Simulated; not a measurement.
# From three elastic constants to directional properties of VRu

Level of theory: DFT PBEsol, scalar-relativistic, plane waves, PAW. Cutoff 420 eV, 14×14×14 k-points (Γ-centred), Gaussian smearing of 0.20 eV. No spin polarisation.

Equilibrium structure at this level:
```cif
data_structure
_symmetry_space_group_name_H-M 'Pm-3m'
_symmetry_Int_Tables_number 221
_cell_length_a 2.9714
_cell_length_b 2.9714
_cell_length_c 2.9714
_cell_angle_alpha 90.000
_cell_angle_beta 90.000
_cell_angle_gamma 90.000
_cell_volume 26.24
loop_
_atom_site_label
_atom_site_type_symbol
_atom_site_symmetry_multiplicity
_atom_site_Wyckoff_symbol
_atom_site_fract_x
_atom_site_fract_y
_atom_site_fract_z
_atom_site_occupancy
V1 V 1 b 0.50000 0.50000 0.50000 1
Ru1 Ru 1 a 0.00000 0.00000 0.00000 1
```

In a metal, frequencies and elastic constants depend on the k mesh and the smearing, soft modes and shear constants most.

With ions relaxed, on the cubic axes: C11 = 356.5, C12 = 232.0, C44 = 108.6 GPa. The density is 9.621 g/cm³.

**Question.** Is the crystal stable against strain, and how anisotropic is it?

**Answer.** Born's conditions hold: C11 + 2C12 = 820.5, C11 − C12 = 124.5 and C44 = 108.6 GPa are all positive. B = (C11 + 2C12)/3 = 273.5 GPa. The two shear moduli are C44 and C′ = (C11 − C12)/2 = 62.2 GPa, so Zener's ratio is A = C44/C′ = 1.75: the tetragonal shear C′ is the soft one, as in many fcc and bcc metals and zincblende crystals. The Cauchy pressure C12 − C44 is 123.4 GPa; it would vanish for pair forces between atoms on inversion centres at zero pressure, and a positive value is usual with metallic or many-body binding.

**Question.** Give the sound speeds along the three symmetry directions.

**Answer.** The Christoffel equation gives ρv² for each branch:
```csv
direction,branch,ρv²,GPa,v (m/s)
[100],L,C11,356.5,6087
[100],T (×2),C44,108.6,3360
[110],L,(C11 + C12 + 2C44)/2,402.9,6471
[110],"T, u ∥ [001]",C44,108.6,3360
[110],"T, u ∥ [1-10]",(C11 − C12)/2,62.2,2543
[111],L,(C11 + 2C12 + 4C44)/3,418.3,6594
[111],T (×2),(C11 − C12 + C44)/3,77.7,2842
```

**Question.** How does Young's modulus depend on direction?

**Answer.** Inverting gives S11 = 5.763, S12 = -2.272, S44 = 9.205 TPa⁻¹. Along a unit vector (l, m, n), 1/E = S11 − 2(S11 − S12 − S44/2)(l²m² + m²n² + n²l²), where the last bracket is 0, 1/4 and 1/3 for [100], [110] and [111]: E = 174, 247 and 288 GPa. With A > 1 the body diagonal is stiffest. For a film on (001), the biaxial modulus is C11 + C12 − 2C12²/C11 = 286 GPa and the normal strain is −2C12/C11 = -1.30 times the in-plane one.

Wall time of the runs: PBEsol phonon run, 20 s on one thread of Intel Xeon 6975P-C (Granite Rapids); PBEsol elastic-constant run (2 atoms), 82 s on one thread of Arm Neoverse V1. Launch command: `dft run input.yaml --threads 1 --pin off --max-ram 3072MiB --backend cpu --events-out ev --progress --plain --runs-dir out`. Each time covers all that its run computed. The hosts were shared, so the times are rough. The program was a development build.
